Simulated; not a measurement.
## Mg vacancy in LaMg2Pd

Level of theory: r2SCAN, no spin polarisation, scalar-relativistic; plane waves to 500 eV (PAW set soft_2), k-mesh 3×3×2 shifted by half a step.

The relaxed host crystal (no gap at this level of theory):

```yaml
crystal:
  lattice:
    - [2.17689, -5.24576, 0.00000]
    - [2.17689, 5.24576, 0.00000]
    - [0.00000, 0.00000, 8.32185]
  atoms:
    - { symbol: La, position: [0.44020, 0.55980, 0.75000] }
    - { symbol: La, position: [0.55980, 0.44020, 0.25000] }
    - { symbol: Mg, position: [0.15435, 0.84565, 0.94544] }
    - { symbol: Mg, position: [0.84565, 0.15435, 0.05456] }
    - { symbol: Mg, position: [0.84565, 0.15435, 0.44544] }
    - { symbol: Mg, position: [0.15435, 0.84565, 0.55456] }
    - { symbol: Pd, position: [0.72239, 0.27761, 0.75000] }
    - { symbol: Pd, position: [0.27761, 0.72239, 0.25000] }
```

Supercell of 32 atoms, rows of the matrix [[-2,-2,0],[1,1,-1],[1,-1,0]] times the cell vectors; Mg vacancy at (0.154, 0.846, 0.945) in fractions of the cell above. Atoms are relaxed at the host's cell.

Distances from the empty Mg site (Å), by shell of the perfect crystal:

```
shell      perfect crystal    relaxed, charge 0
 3 Pd  2.82 (2.81 to 2.85)  2.89 (2.87 to 2.93)
 2 Mg                 3.10                 2.98
 1 Mg                 3.25                 3.32
 1 Mg                 3.36                 3.50
```

| charge | gap of the cell on the mesh (eV) |
| --- | --- |
| 0 | 0.00 |

Formation energy of the neutral defect: 1.63 eV, taking atoms from and to the elements' standard states (no corrections for gases), so it belongs to those chemical potentials alone.

Relaxed cell at charge 0:

```
LaMg2Pd V_Mg charge 0
1.0
    -8.7076    0.0000    0.0000
     4.3538    0.0000   -8.3218
     0.0000  -10.4915    0.0000
La Mg Pd
8 15 8
Direct
  0.1241 0.2482 0.4336
  0.8767 0.2445 0.9461
  0.6240 0.2481 0.4412
  0.3678 0.2445 0.9461
  0.3766 0.7531 0.5588
  0.1213 0.7535 0.0596
  0.8717 0.7433 0.5570
  0.6322 0.7535 0.0596
  0.7786 0.0553 0.6542
  0.5281 0.0562 0.1566
  0.2766 0.0553 0.6542
  0.4725 0.9450 0.8462
  0.2156 0.9496 0.3384
  0.9697 0.9393 0.8341
  0.7340 0.9496 0.3384
  0.2776 0.5553 0.8487
  0.0315 0.5565 0.3452
  0.7748 0.5497 0.8458
  0.5250 0.5565 0.3452
  0.2265 0.4529 0.1542
  0.9741 0.4429 0.6568
  0.7216 0.4432 0.1546
  0.4688 0.4429 0.6568
  0.1238 0.2477 0.7259
  0.8760 0.2580 0.2241
  0.6241 0.2483 0.7244
  0.3820 0.2580 0.2241
  0.3780 0.7560 0.2780
  0.1251 0.7492 0.7785
  0.8702 0.7403 0.2809
  0.6241 0.7492 0.7785
```

Caveats: small supercell, so energies and levels can be off by tenths of an eV; the atoms kept the symmetry of the start, so a distorted state could lie lower.

Wall-clock times, where recorded: r2SCAN single point (32 atoms), 23 s; r2SCAN cell relaxation (8 atoms), 66 s; r2SCAN relaxation (31 atoms), 5.5 min. They ran on 8 threads of Arm Neoverse V1. Launch command: `dft run input.yaml --threads 8 --pin off --max-ram 14336MiB --backend cpu --events-out ev --progress --plain --runs-dir out`. The times give a sense of scale, and aren't a controlled comparison. The machines were shared with other jobs. The program was a development build.
